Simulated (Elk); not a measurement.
## KF: Kohn–Sham core eigenvalues

```xyz
2
Lattice="0.0000 2.6544 2.6544 2.6544 0.0000 2.6544 2.6544 2.6544 0.0000" Properties=species:S:1:pos:R:3 pbc="T T T"
K     0.0000    0.0000    0.0000
F     2.6544    2.6544    2.6544
```

Atom numbers follow the list: K1, F2.

The cell is the one relaxed in the Materials Project (mp-463), not relaxed further here; entries there can be hypothetical.

Level of theory: DFT, PBE, all-electron APW+lo, Dirac cores, scalar-relativistic bands in Elk 11.2.3 with local patches.

Numerical set-up: a Γ-centred 8×8×8 k mesh, Fermi–Dirac smearing of 0.0272 eV, R·Kmax = 8 on the mean sphere radius, lmax = 10, no spin polarisation; local orbitals for empty d or f shells were added to the species files; no run of a second program bears this one out, and levels, gaps and moments can depend on Elk's basis and start.

Levels are Kohn–Sham eigenvalues in eV below the valence-band top. Cores are solved by the Dirac equation on point nuclei, without Breit or QED terms; the bands are scalar-relativistic. These are initial-state values: measured binding energies are usually larger (except deep s levels of the heaviest atoms), while splittings and shifts carry over better.

F2 (sphere radius 2.00 bohr, 9.01 e inside): 1s 650.46

Task: List the core levels of K1.

Result: 1s 3512.3, 2s 343.83, 2p1/2 272.47, 2p3/2 269.57.

Task: What are the spin–orbit splittings of the core shells of K1?

Result: 2p 2.9 eV.

Run time: the Elk run behind this (2 atoms in its input) took 35 s (wall time) on one thread of Arm Neoverse V1. The command was `OMP_NUM_THREADS=1 elk`. The host was shared with other jobs, which can slow a run.
